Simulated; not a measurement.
Crystal: AlIr.

```xyz
2
Lattice="2.9946 0.0000 0.0000 0.0000 2.9946 0.0000 0.0000 0.0000 2.9946" Properties=species:S:1:pos:R:3 pbc="T T T"
Ir    1.4973    1.4973    1.4973
Al    0.0000    0.0000    0.0000
```

The cell comes from a database or a generator and needn't be the stable form of this composition.

```yaml
Program: an electronic-structure code
Task: relaxation of cell and atoms
Functional: HSE06
Potentials_or_basis: built-in PAW
Cutoff: "420 eV (not typed: the program's choice for these potentials)"
k_mesh: 5 × 5 × 5
Occupations: fermi-dirac, width 0.05 eV
Spin: no spin polarisation
```

At the start: volume 13.43 Å³/atom.

Q: Where does the relaxation end?

A: It ends after 4 steps and the volume is 13.24 Å³/atom (-1.4 %); space group Pm-3m (No. 221, to 0.05 Å).

The path:
| step | energy change (eV) | largest force (eV/Å) | volume (Å³) |
| --- | --- | --- | --- |
| 1 | 0.0000 | 0.0000 | 26.85 |
| 2 | -0.0032 | 0.0000 | 26.29 |
| 3 | -0.0042 | 0.0000 | 26.49 |
| 4 | -0.0042 | 0.0000 | 26.49 |

Final structure:
```xyz
2
Lattice="2.9809 0.0000 0.0000 0.0000 2.9809 0.0000 0.0000 0.0000 2.9809" Properties=species:S:1:pos:R:3 pbc="T T T"
Ir    1.4904    1.4904    1.4904
Al    0.0000    0.0000    0.0000
```

Caveat: the plane-wave basis is chosen anew once the cell has moved, so the energies of steps on either side of that aren't comparable; the PAW data sets come from PBE, with cores solved anew for the run's functional, which leaves a small shift of forces and pressure.

Run time: a run of the HSE06 cell relaxation behind this (2 atoms in its input) took 26 s on 2 threads of Arm Neoverse V1, with a peak memory of 0.69 GiB. Command: `dft run input.yaml --threads 2 --pin off --max-ram 5632MiB --backend cpu --events-out ev --progress --plain --runs-dir out`. The host was shared, and the program was a development build.
